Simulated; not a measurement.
Rough cost of magnetic runs on GdB2 (P6/mmm), 2 threads of Arm Neoverse V1, on a shared host.

```
Gd B
1.0
     3.31500    0.00000    0.00000
    -1.65750    2.87087    0.00000
     0.00000    0.00000    3.93600
Gd B
1 2
Direct
  0.00000 0.00000 0.00000
  0.33333 0.66667 0.50000
  0.66667 0.33333 0.50000
```

```csv
run,"functional, mesh",k points solved,bands,iterations,wall time (s),peak memory (GiB)
PAW: volume scaled by 0.74,"PBE, 12×12×9",95,20,10,6.3,0.42
"PAW: volume scaled by 0.8, no spin polarisation","PBE, 12×12×9",95,19,11,2.2,0.34
"PAW: volume scaled by 0.96, no spin polarisation","PBE, 12×12×9",95,19,11,2.4,0.35
AE-PAW: volume scaled by 1.25,"PBE, 12×12×9",95,20,9,18,0.67
"PAW: volume scaled by 0.92, no spin polarisation","PBE, 12×12×9",95,19,13,3.4,0.35
PAW: volume scaled by 1.25,"PBE, 12×12×9",95,20,10,9.1,0.46
LAPW: free moments,"PBE, 12×12×9",95,31,10,30,0.67
PAW: volume scaled by 0.96,"PBE, 12×12×9",95,20,10,7,0.44
PAW: volume scaled by 0.66,"PBE, 12×12×9",95,20,11,6.7,0.4
```

Problem. Roughly how much dearer is an iteration by LAPW than by PAW among the runs with the first row's mesh and spin treatment (collinear)?

Solution. About 5 times (medians of wall time over iterations; times from a shared host are rough).

Runs with the default search for lower states can spend part of their time in further cycles.
